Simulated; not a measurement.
# ScCu2: stable or not

It was relaxed at this level from a Materials Project cell.

Theory: DFT PBE, scalar-relativistic, plane waves, PAW. Settings of the last relaxation (3-atom cell): 420 eV, 20×20×20 k points, Gaussian smearing of 0.10 eV, no spin polarisation.

```xyz
3
Lattice="-1.6546 1.6546 4.1834 1.6546 -1.6546 4.1834 1.6546 1.6546 -4.1834" Properties=species:S:1:pos:R:3 pbc="T T T"
Sc    0.0000    0.0000    0.0000
Cu    0.0000    0.0000    5.6325
Cu    0.0000    0.0000    2.7343
```

Energies over the elements count from the elements' standard structures at the same level, with no fitted energy shifts.

Question: These tests were run: energy against the elements; random kick, then relaxation without symmetry; phonons at Γ; elastic tensor. What do they show?

Answer:

```
                                         test                        result
                  energy against the elements                 −0.26 eV/atom
random kick, then relaxation without symmetry                       returns
                                 phonons at Γ  lowest optical mode 151 cm⁻¹
                               elastic tensor       least eigenvalue 36 GPa
```

It fails none of these tests. Competing phases weren't compared here. Phonons away from Γ weren't computed.

The kick test ran on a coarse mesh. The run for the phonons used a 20×20×20 k mesh and Fermi–Dirac smearing of 0.15 eV. The run for the elastic tensor used a 20×20×20 k mesh and Fermi–Dirac smearing of 0.15 eV.

Wall-clock times, where recorded: PBE single point (2 runs, 3 atoms), 2.3 to 8.2 s each; PBE cell relaxation (3 atoms), 1.8 min; PBE phonon run, 24 min; PBE elastic-constant run (3 atoms), 26 min. They ran on one thread of Intel Xeon Platinum 8488C (Sapphire Rapids). This isn't a like-for-like benchmark. The hosts were shared, so the times are rough. The program was a development build.
